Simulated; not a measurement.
# Hg: energies, forces and stress near the listed structure

A set of self-consistent runs on Hg under random distortions, further strains and shifts, swapped elements, distortions that keep the symmetry, to map its energy surface near the listed cell.

Method: DFT PBE, scalar-relativistic, plane waves, PAW.

## 1. Starting point

It takes space group C2/m (No. 12, monoclinic). The conventional cell has a = 4.468 Å, b = 4.092 Å, c = 3.060 Å, α = 90.00°, β = 96.54°, γ = 90.00°. Hg (site symmetry 2/m) is surrounded by 6 Hg at 3.03 to 3.06 Å.

Cell or atoms stand a little off a more symmetric structure (R-3m at a tolerance of 0.3 Å), so results at this geometry aren't those of that ideal crystal.

As a file:

```cif
data_structure
_symmetry_space_group_name_H-M 'P 1'
_symmetry_Int_Tables_number 1
_cell_length_a 3.0292
_cell_length_b 3.0292
_cell_length_c 3.0597
_cell_angle_alpha 94.822
_cell_angle_beta 94.822
_cell_angle_gamma 84.966
_cell_volume 27.79
loop_
_atom_site_label
_atom_site_type_symbol
_atom_site_fract_x
_atom_site_fract_y
_atom_site_fract_z
_atom_site_occupancy
Hg1 Hg 0.50000 0.50000 0.50000 1
```

The structure comes from the Materials Project (structure only).

## 2. One element swapped, cell strained: Hg → Cd, first probe

The change: Cd takes all sites of Hg, and lengths are scaled by 1.055 as a first guess of the size; strain xx, yy, zz, yz, xz, xy = +2.1, +2.1, +2.1, +0.0, +0.0, +0.0 %.

File input.yaml:

```yaml
crystal:
  lattice:
    - [2.4048543378, -2.2023470743, 0.0]
    - [2.4048543378, 2.2023470743, 0.0]
    - [-0.3754101135, 0.0, 3.2723166997]
  atoms:
    - { symbol: Cd, position: [0.5, 0.5, 0.5] }
basis:
  ecutwfc: 420
kpoints:
  mp_grid: { grid: [6, 6, 6] }
hamiltonian:
  xc: pbe
scf:
  occupations: { method: gaussian, width: 0.1 }
output:
  forces: true
  stress: true
  eigenvalues: true
```

On the command line:

```sh
> dft run input.yaml --threads 1 --pin off --max-ram 1331MiB --backend cpu --events-out ev --progress --plain --runs-dir out
```

Log, shortened:

```text
Warning: RAYON_NUM_THREADS=1 ignored (pool sized by the plan → 1); use --threads N
[...]
Pseudopotentials: kind: paw
Pseudopotential: Cd, paw, valence charge 20, recommended cutoff 420 eV (normal), Cd.paw
Functional definition: PBE
[...]
Crystal: 1 atoms, lattice volume = 34.662 Å³
Basis set: ecut = 420 eV, 693 PW (Γ), exchange–correlation on 48×48×48 points (8 copies of the dense FFT grid, shifted against one another)
Bands: 14, of which v1, the nominal top of the filled ones, is band 10 counted from 1 (9 counted from 0)
Symmetry: 4 space group operations
Space group: C2/m (ITA 12), of the structure as read, at distance tolerance 3.3e-5 Å
k-points: 68 of 216
[...]
SCF iter   1: F=—  HF=-8254.247340 eV  |F-HF|=—  |Δ(HF+E_count)|=         —  Δρ=1.09e-3  dr2=6.33e-4  ethr=1.77e-3  ⟨swp⟩=5.6  Hψ=4858  notcnv=0
[...]
SCF iter   6: F=-8254.247686 eV  HF=-8254.247686 eV  |F-HF|=6.18e-10  |Δ(HF+E_count)|=   1.19e-8  Δρ=1.09e-6  dr2=4.18e-10  ethr=3.94e-10  ⟨swp⟩=2.4  Hψ=3362  notcnv=0
[...]
SCF converged after 6 iterations
Free energy (F): -8254.247686 eV
[...]
E sigma→0 (E₀):  -8254.246096 eV
Entropy (-TS):   -0.003180 eV (-3.180 meV/atom)
Fermi energy:    7.347225 eV
[...]
--- Forces (eV/Å), atoms counted from 1 ---
  atom   1  Cd     0.00000000     0.00000000     0.00000000
[...]
--- Stress (GPa, compression-positive) ---
       -4.147845      -0.000000       0.179137
       -0.000000      -3.958902       0.000000
        0.179137       0.000000      -4.138971
  P = ⅓ Tr σ = -4.0819 GPa (-40.819 kbar)
--- Band table (eV; the first three rows and the last of 68) ---
  k-point 0: bands = ["-94.9805", "-56.0302", "-56.0291", "-56.0279", "-1.3100", "-1.2932", "-0.5939", "-0.5884", "-0.5765", "1.4384", "15.6072", "15.8506", "16.0610", "18.7545"]
[...]
```

It took 3 s on 1 thread of an x86-64 CPU, shared host; peak memory 0.32 GiB.

## 3. One element swapped, cell strained: Hg → Cd

input.yaml: that of step 2 with these lines changed.

```diff
@@ -10,3 +10,3 @@
 kpoints:
-  mp_grid: { grid: [6, 6, 6] }
+  mp_grid: { grid: [14, 14, 14] }
 hamiltonian:
@@ -19 +19,2 @@
   eigenvalues: true
+  populations: true
```

On the command line:

```sh
> dft run input.yaml --threads 1 --pin off --max-ram 1331MiB --backend cpu --events-out ev --progress --plain --runs-dir out
```

Log, shortened:

```text
Warning: RAYON_NUM_THREADS=1 ignored (pool sized by the plan → 1); use --threads N
[...]
[... 3 set-up lines as earlier in the session ...]
[...]
Crystal: 1 atoms, lattice volume = 34.662 Å³
Basis set: ecut = 420 eV, 693 PW (Γ), exchange–correlation on 48×48×48 points (8 copies of the dense FFT grid, shifted against one another)
Bands: 14, of which v1, the nominal top of the filled ones, is band 10 counted from 1 (9 counted from 0)
[... 2 set-up lines as earlier in the session ...]
k-points: 744 of 2744
[...]
SCF iter   1: F=—  HF=-8254.212382 eV  |F-HF|=—  |Δ(HF+E_count)|=         —  Δρ=4.83e-4  dr2=5.98e-5  ethr=1.77e-3  ⟨swp⟩=5.7  Hψ=53111  notcnv=0
[...]
SCF iter   6: F=-8254.212675 eV  HF=-8254.212675 eV  |F-HF|=4.46e-10  |Δ(HF+E_count)|=   6.62e-9  Δρ=8.47e-7  dr2=2.41e-10  ethr=7.46e-11  ⟨swp⟩=2.1  Hψ=32387  notcnv=0
[...]
SCF converged after 6 iterations
Free energy (F): -8254.212675 eV
[...]
E sigma→0 (E₀):  -8254.211558 eV
Entropy (-TS):   -0.002235 eV (-2.235 meV/atom)
Fermi energy:    7.515880 eV
[...]
--- Forces (eV/Å), atoms counted from 1 ---
  atom   1  Cd     0.00000000     0.00000000     0.00000000
[...]
--- Stress (GPa, compression-positive) ---
       -3.466721      -0.000000       0.068427
       -0.000000      -3.350739       0.000000
        0.068427       0.000000      -3.435318
  P = ⅓ Tr σ = -3.4176 GPa (-34.176 kbar)
--- Band table (eV; the first three rows and the last of 744) ---
  k-point 0: bands = ["-94.9472", "-55.9969", "-55.9961", "-55.9940", "-1.2797", "-1.2626", "-0.5632", "-0.5578", "-0.5450", "1.4512", "15.6171", "15.8602", "16.0730", "18.7698"]
[...]
--- Löwdin populations: 1 site ---
  site symbol       q [e]
     0     Cd     19.6971
  spilling = 0.015144 (of n_electrons = 20.000000)
```

Run time: 36 s. Hardware: 1 thread of an x86-64 CPU, shared host; peak memory 0.56 GiB.

By site:

```csv
atom,Löwdin electrons
Cd1,19.70
```

The Löwdin counts miss 0.30 of the 20 electrons, which the atomic orbitals do not span, so they are no charges.

## 4. Changed: ecutwfc 300 eV, ecutrho_ratio 8

input.yaml: that of step 3 with these lines changed.

```diff
@@ -8,3 +8,4 @@
 basis:
-  ecutwfc: 420
+  ecutwfc: "300 eV"
+  ecutrho_ratio: 8
 kpoints:
@@ -17,4 +18,3 @@
   forces: true
+  eigenvalues: true
   stress: true
-  eigenvalues: true
-  populations: true
```

On the command line:

```sh
> dft run input.yaml --threads 1 --pin off --max-ram 1331MiB --backend cpu --events-out ev --progress --plain --runs-dir out
```

Log, shortened:

```text
Warning: basis.ecutwfc = 300 eV is below the records' recommended 420 eV, and the density's cutoff is lower with it unless basis.ecutrho_ratio is high enough to keep the records' density cutoff: compare with a run at a higher cutoff
Warning: RAYON_NUM_THREADS=1 ignored (pool sized by the plan → 1); use --threads N
[...]
[... 3 set-up lines as earlier in the session ...]
[...]
Crystal: 1 atoms, lattice volume = 34.662 Å³
Basis set: ecut = 300 eV, 417 PW (Γ), exchange–correlation on 54×54×54 points (8 copies of the dense FFT grid, shifted against one another)
Bands: 14, of which v1, the nominal top of the filled ones, is band 10 counted from 1 (9 counted from 0)
[... 2 set-up lines as earlier in the session ...]
k-points: 744 of 2744
[...]
SCF iter   1: F=—  HF=-8254.091669 eV  |F-HF|=—  |Δ(HF+E_count)|=         —  Δρ=5.29e-3  dr2=2.91e-3  ethr=1.77e-3  ⟨swp⟩=5.6  Hψ=51236  notcnv=0
[...]
SCF iter   6: F=-8254.091001 eV  HF=-8254.091001 eV  |F-HF|=9.82e-11  |Δ(HF+E_count)|=   2.79e-9  Δρ=4.91e-7  dr2=5.12e-11  ethr=2.09e-11  ⟨swp⟩=1.6  Hψ=29482  notcnv=0
[...]
SCF converged after 6 iterations
Free energy (F): -8254.091001 eV
[...]
E sigma→0 (E₀):  -8254.089884 eV
Entropy (-TS):   -0.002232 eV (-2.232 meV/atom)
Fermi energy:    7.518229 eV
[...]
--- Forces (eV/Å), atoms counted from 1 ---
  atom   1  Cd     0.00000000     0.00000000    -0.00000000
[...]
--- Stress (GPa, compression-positive) ---
       -3.388728      -0.000000       0.049104
       -0.000000      -3.303838       0.000000
        0.049104       0.000000      -3.377270
  P = ⅓ Tr σ = -3.3566 GPa (-33.566 kbar)
--- Band table (eV; the first three rows and the last of 744) ---
  k-point 0: bands = ["-95.0462", "-56.0739", "-56.0728", "-56.0716", "-1.3091", "-1.2934", "-0.5938", "-0.5885", "-0.5767", "1.4523", "15.6273", "15.8718", "16.0814", "18.7645"]
[...]
```

Run time: 19 s. Hardware: 1 thread of an x86-64 CPU, shared host; peak memory 0.48 GiB.

```csv
run,ending,energy change,pressure (GPa),gap (eV),force (eV/Å),cycles,time
step 3,converged,0,-3.4,0.00,0.00,6,36 s
variant,converged,+121.7 meV/atom,-3.4,0.00,0.00,6,19 s
```

Changing the cutoff and numerical grids moves the energy by +121.7 meV/atom. The log warns that the cutoff is under what these potentials recommend, so the shift holds truncation error. Cost: 19 s against 36 s. The variant is not converged in its settings.

## 5. A change within the space group

Against the listed cell: strain xx, yy, zz, yz, xz, xy = -2.6, +4.1, -7.3, +0.0, +3.7, +0.0 %.

File input.yaml:

```yaml
crystal:
  lattice:
    - [2.1769875393, -2.1294111114, 0.0820762883]
    - [2.1769875393, 2.1294111114, 0.0820762883]
    - [-0.2281566587, 0.0, 2.8056602689]
  atoms:
    - { symbol: Hg, position: [0.5, 0.5, 0.5] }
basis:
  ecutwfc: 420
kpoints:
  mp_grid: { grid: [14, 14, 14] }
hamiltonian:
  xc: pbe
scf:
  occupations: { method: gaussian, width: 0.1 }
output:
  forces: true
  stress: true
  eigenvalues: true
  populations: true
```

On the command line:

```sh
> dft run input.yaml --threads 1 --pin off --max-ram 1331MiB --backend cpu --events-out ev --progress --plain --runs-dir out
```

Log, shortened:

```text
Warning: RAYON_NUM_THREADS=1 ignored (pool sized by the plan → 1); use --threads N
[...]
[... 1 set-up line as earlier in the session ...]
Pseudopotential: Hg, paw, valence charge 20, recommended cutoff 420 eV (normal), Hg.paw
[... 1 set-up line as earlier in the session ...]
[...]
Crystal: 1 atoms, lattice volume = 26.092 Å³
Basis set: ecut = 420 eV, 507 PW (Γ), exchange–correlation on 48×48×40 points (8 copies of the dense FFT grid, shifted against one another)
Bands: 14, of which v1, the nominal top of the filled ones, is band 10 counted from 1 (9 counted from 0)
[... 1 set-up line as earlier in the session ...]
Space group: C2/m (ITA 12), of the structure as read, at distance tolerance 3.0e-5 Å
k-points: 744 of 2744
[...]
SCF iter   1: F=—  HF=-13813.391359 eV  |F-HF|=—  |Δ(HF+E_count)|=         —  Δρ=6.55e-4  dr2=8.79e-5  ethr=1.77e-3  ⟨swp⟩=5.3  Hψ=53438  notcnv=0
[...]
SCF iter   6: F=-13813.391956 eV  HF=-13813.391956 eV  |F-HF|=1.67e-10  |Δ(HF+E_count)|=   7.27e-9  Δρ=2.70e-6  dr2=2.27e-9  ethr=1.07e-10  ⟨swp⟩=2.2  Hψ=32762  notcnv=0
[...]
SCF converged after 6 iterations
Free energy (F): -13813.391956 eV
[...]
E sigma→0 (E₀):  -13813.391263 eV
Entropy (-TS):   -0.001386 eV (-1.386 meV/atom)
Fermi energy:    13.101146 eV
[...]
--- Forces (eV/Å), atoms counted from 1 ---
  atom   1  Hg     0.00000000     0.00000000     0.00000000
[...]
--- Stress (GPa, compression-positive) ---
        2.640884      -0.000000      -0.413499
       -0.000000       2.612497      -0.000000
       -0.413499      -0.000000       7.206889
  P = ⅓ Tr σ = 4.1534 GPa (41.534 kbar)
--- Band table (eV; the first three rows and the last of 744) ---
  k-point 0: bands = ["-101.8406", "-50.2560", "-50.2550", "-50.2536", "4.2630", "4.8788", "5.0578", "6.9950", "7.2115", "7.2193", "22.2397", "22.2622", "25.0868", "26.4160"]
[...]
--- Löwdin populations: 1 site ---
  site symbol       q [e]
     0     Hg     19.6887
  spilling = 0.015566 (of n_electrons = 20.000000)
```

It took 28 s on 1 thread of an x86-64 CPU, shared host; peak memory 0.5 GiB.

Site by site:

```csv
atom,Löwdin electrons
Hg1,19.69
```

The Löwdin counts miss 0.31 of the 20 electrons, which the atomic orbitals do not span, so they are no charges.

(Part 1 of 2 ends here.)
